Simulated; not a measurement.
# RuSe₂, one structure, two calculations

Cell: a COD entry, its atoms then relaxed with PBE in this cell.

```xyz
12
Lattice="5.9336 0.0000 0.0000 0.0000 5.9336 0.0000 0.0000 0.0000 5.9336" Properties=species:S:1:pos:R:3 pbc="T T T"
Ru    0.0000    0.0000    0.0000
Ru    2.9668    0.0000    2.9668
Ru    2.9668    2.9668    0.0000
Ru    0.0000    2.9668    2.9668
Se    2.2502    2.2502    2.2502
Se    0.7166    3.6834    5.2170
Se    5.2170    0.7166    3.6834
Se    3.6834    5.2170    0.7166
Se    3.6834    3.6834    3.6834
Se    5.2170    2.2502    0.7166
Se    0.7166    5.2170    2.2502
Se    2.2502    0.7166    5.2170
```

Atom numbers follow the list; atoms alike are taken as one site, whose name carries the number of the first.

First run. The numbers come from a DFT calculation (PBE, plane waves and PAW, scalar-relativistic, collinear spin, 420 eV cutoff, Γ-centred 5×5×5 k-points, Fermi–Dirac smearing 0.02 eV). Start moments as typed (μB): 2 on each Ru, none on the rest.

```json
{"site": "Ru", "atom": "1", "V_zz (10²¹ V/m²)": "-5.91", "η": "0.00"}
{"site": "Se", "atom": "5", "V_zz (10²¹ V/m²)": "25.9", "η": "0.00"}
```

Second run. The same atoms and settings, except that the functional is r2SCAN and the cutoff is 500 eV.

Problem. Given the first result, estimate the second.

Solution. 

```
site  atom   V_zz     η  change of V_zz
  Ru     1  -5.80  0.00           +0.11
  Se     5   28.8  0.00           +2.89
```

The largest change of V_zz is on Se, from 25.9 to 28.8. In per cent, |V_zz| changes by -2 on Ru, +11 on Se (all sites that start above 0.5).

Without spin–orbit coupling (the program notes it for Ru) the gradients can shift by some per cent, and by up to a factor of two, as the program warns. With these PAW files V_zz is typically within 2 to 3 % of all-electron values, but misses above 10 % occur on Ru. The start moments die out, and the run ends without spin.
For the first run: At this cell the principal stresses reach 5 GPa in size with PBE, which can matter for small gradients. With a gap of 0.3 eV on this mesh, the gradients can still move by some per cent as the k-mesh gets denser.
For the second run: The program didn't check the stability of this electronic state in full, so a lower one may lie near. With a gap of 0.4 eV on this mesh, the gradients can still move by some per cent as the k-mesh gets denser.

Of two timed runs behind this (inputs of 12 atoms), the shorter took 2 min of wall time and the longer 3 min, on one thread of Arm Neoverse V1. Launch command: `dft run input.yaml --threads 1 --pin off --max-ram 3072MiB --backend cpu --events-out ev --progress --plain --runs-dir out`. The hosts were shared, and the program was a development build.
